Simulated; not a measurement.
Debugging relaxations under a series of pressures of LaSe2, space group P4/nmm (the Python package of the program (0.2.0)).

Contents of `lase2.vasp`:
```text
LaSe2
1.0
   4.22501545    0.00000000    0.00000000
   0.00000000    4.22501545    0.00000000
   0.00000000    0.00000000    8.69487244
La Se
2 4
Direct
   0.00000000    0.50000000    0.72471063
   0.50000000    0.00000000    0.27528937
   0.00000000    0.50000000    0.36563770
   0.50000000    0.00000000    0.63436230
   0.00000000    0.00000000    0.00000000
   0.50000000    0.50000000    0.00000000
```

The script, `compress_lase2.py`:
```python
import dft
from ase.io import read
import numpy as np
import pandas as pd

def edges_and_angles(cell):
    cell = np.asarray(cell)
    a, b, c = np.linalg.norm(cell, axis=1)
    cosines = cell[1] @ cell[2] / (b * c), cell[0] @ cell[2] / (a * c), cell[0] @ cell[1] / (a * b)
    return (a, b, c, *np.degrees(np.arccos(cosines)))

atoms = read("lase2.vasp", format="vasp")
lase2 = dft.Crystal.from_ase(atoms)

calculation = lase2.calculation()
calculation = calculation.occupations("fixed").pseudopotentials("paw")
calculation = calculation.functional(dft.Functional.PBESOL).kpoints(6, 6, 4)

rows = []
for pressure in [0, 10, 20, 30, 40]:
    done = calculation.relax(cell=True, pressure=pressure, force_tolerance=0.03).run()
    cell = done.lattice.cell_ang
    n_atoms = len(done.lattice.sites)
    volume = abs(np.linalg.det(cell)) / n_atoms
    enthalpy = done.report["free_energy_ev"] / n_atoms + pressure * volume / 160.21766
    rows.append((pressure, volume, enthalpy, *edges_and_angles(cell)))
    print(f"{pressure} GPa done: {volume:.4f} A^3/atom")

table = pd.DataFrame(rows, columns=["P_GPa", "V_A3_atom", "H_eV_atom", "a", "b", "c", "alpha", "beta", "gamma"])
print(table.round(4).to_string(index=False))
p, v = np.array([row[0] for row in rows], float), np.array([row[1] for row in rows])
print("mean bulk modulus between rows (GPa):", np.round(-np.diff(p) / np.diff(np.log(v)), 1))
```

```console
$ python compress_lase2.py
DeckWarning: basis.ecutwfc = 420 eV, auto-derived from the records' recommended cutoffs: set by La (normal level)
RunWarning: iter 1: σ=0 fill of 43 bands saw a band overlap (occupied 12.4298 eV > unoccupied 8.9340 eV) — on an unconverged iterate often a transient of an unconverged empty band; one that stands at the close is told there (band_overlap_at_count); if the run fails to converge, the spectrum is likely genuinely metallic at σ=0 — use a smearing of finite width or the tetrahedron method (which not every kind of run takes: see the entry of scf.occupations.method in the input reference), with at least one empty band (raise scf.n_extra_bands, or leave it out; where the count is already the smallest k-point's plane-wave count, raise basis.ecutwfc first)
RunWarning: a fill by count may have filled part of one level: at k-index 10 the highest filled band, 9.788281 eV, and the lowest empty band, 9.788281 eV, stand 0.000e0 eV apart, within the solve's uncertainty, 7.746e-6 eV. If they are one level, whatever splits it, however little, can move the result. A smearing (`scf.occupations.method` with a `width`) well over the split that the run's distortions make, where the deck can take one, can fill the level evenly. On an open shell (a free atom, a radical) an even fill, a smearing's or one that the run's symmetry operations hold, can lie tenths of an eV above a state that splits the level, and an energy difference taken against it is then off by as much. To look for that state on an open shell, re-run with `crystal.symmetry.detect: false`, without `crystal.symmetry.time_reversal: true` (on a non-collinear deck from a starting moment too), where the deck allows it, and compare the energies; that run can end on one of several states, or fail to converge. If the gap is true, a tighter SCF threshold (`scf.convergence.dr2_threshold`, or `saddle.dr2_threshold`, `phonons.dr2_threshold` by `fd` or `hamiltonian.hubbard.lr.dr2_threshold` where [...]
RunWarning: the bands overlap at the fill by count (43 filled at each k-point of a channel): the highest filled level, 12.830542 eV at k-index 27, stands 3.3534 eV over the lowest empty one, 9.477095 eV at k-index 9, so that a fill of the lowest levels lies lower and no gap is reported. A metal, or a carrier in a host's bands, wants a smearing of finite width or the tetrahedron method (`scf.occupations.method`). A defect's level that its images broaden is meant whole, and this fill is then the right one; a shifted mesh or single k-points narrow the overlap
0 GPa done: 24.9575 A^3/atom
10 GPa done: 22.3843 A^3/atom
Traceback (most recent call last):
  File "compress_lase2.py", line 21, in <module>
    done = calculation.relax(cell=True, pressure=pressure, force_tolerance=0.03).run()
  ...
dft.NonConvergedError: did not converge after 100 iterations: dr2 = 4.82e-3 (threshold 6.00e-7), under the density mixer `msr1`, which `scf.mixing.algorithm: auto` chose by the deck's other keys (type `scf.mixing.algorithm: msr1` to keep it); at k-index 18, counted from 0 in this SCF's own list of k-points, the highest band that the last eigensolve's fill by count filled, 13.928745 eV, and the lowest that it left empty, 13.928745 eV, lay 5.789e-11 eV apart, the closest at any k-point: where those lie closer than the levels still move from one iteration to the next, and no symmetry of the run holds them equal, such a fill need not settle, and opposed starting moments at zero total moment, or else a narrow smearing, may settle it (`scf.occupations.method`, Limitations, in the input reference); raise `scf.max_iter`, which need not help a stalled SCF, or adjust the mixing (`scf.mixing`) or, under a smearing, its width (`scf.occupations.width`, in either direction: another width is another result); this SCF holds its density and magnetisation to the symmetry operations that it keeps, and cannot end on a state that breaks one of them: if the state sought breaks one, re-run with [...]
The last result that the run could keep is in <dir> where next_state_free_energy_ev on a file's second line is a number, the run has left its state, where lower_state_in_no_save there is true it has gone on to a lower one that no save has, where lower_state_not_kept there is true it has shown a lower one that it does not keep, where withdrawn there is true it has taken that telling back, where relaxation_convergence_pending there is true the relaxation had not been seen to end on it, where checkpoint_pending there is true a resume need not go on from it, and where ended_on there is non_converged, with further_exchange_loops ahead (goes_on_to, as later_telling there has it, where it stands), the run gives no result, that one neither; one whose goes_on_to is unconverged_end is of a structure not shown to be relaxed.
$ echo $?
1
```
(Warnings from the package without file and line, shortened, repeats left out; library frames cut from the traceback.)

What is wrong, and how is it mended?

The fault: fixed occupations, though the bands overlap at this level of theory. The correction:

```diff
--- before
+++ after
@@ -15,3 +15,3 @@
 calculation = lase2.calculation()
-calculation = calculation.occupations("fixed").pseudopotentials("paw")
+calculation = calculation.occupations("fermi_dirac", width=0.1).pseudopotentials("paw")
 calculation = calculation.functional(dft.Functional.PBESOL).kpoints(6, 6, 4)
```

After the fix:

```console
$ python compress_lase2.py
DeckWarning: basis.ecutwfc = 420 eV, auto-derived from the records' recommended cutoffs: set by La (normal level)
0 GPa done: 24.7470 A^3/atom
10 GPa done: 22.2515 A^3/atom
20 GPa done: 20.6376 A^3/atom
30 GPa done: 19.4407 A^3/atom
40 GPa done: 18.5007 A^3/atom
 P_GPa  V_A3_atom  H_eV_atom      a      b      c  alpha  beta  gamma
     0    24.7470 -5671.6700 4.1694 4.1694 8.5413   90.0  90.0   90.0
    10    22.2515 -5670.2103 4.0357 4.0357 8.1974   90.0  90.0   90.0
    20    20.6376 -5668.8748 3.9438 3.9438 7.9613   90.0  90.0   90.0
    30    19.4407 -5667.6256 3.8721 3.8721 7.7798   90.0  90.0   90.0
    40    18.5007 -5666.4426 3.8144 3.8144 7.6293   90.0  90.0   90.0
mean bulk modulus between rows (GPa): [ 94.1 132.8 167.4 201.8]
```
(Warnings from the package without file and line.)

Total energies depend on the potentials; only differences at equal settings carry meaning. At a fixed pressure a relaxation lowers the enthalpy F + PV, while F alone can rise. This cell is a computed structure, which may not be the phase found in nature. Symmetry holds the cell in this phase, whether or not it is the stable one at each pressure. The whole script took 8.8 min on 1 thread of Intel(R) Xeon(R) Platinum 8175M CPU @ 2.50GHz (Skylake/Cascade Lake), with other jobs on the host, peak memory 0.71 GiB.
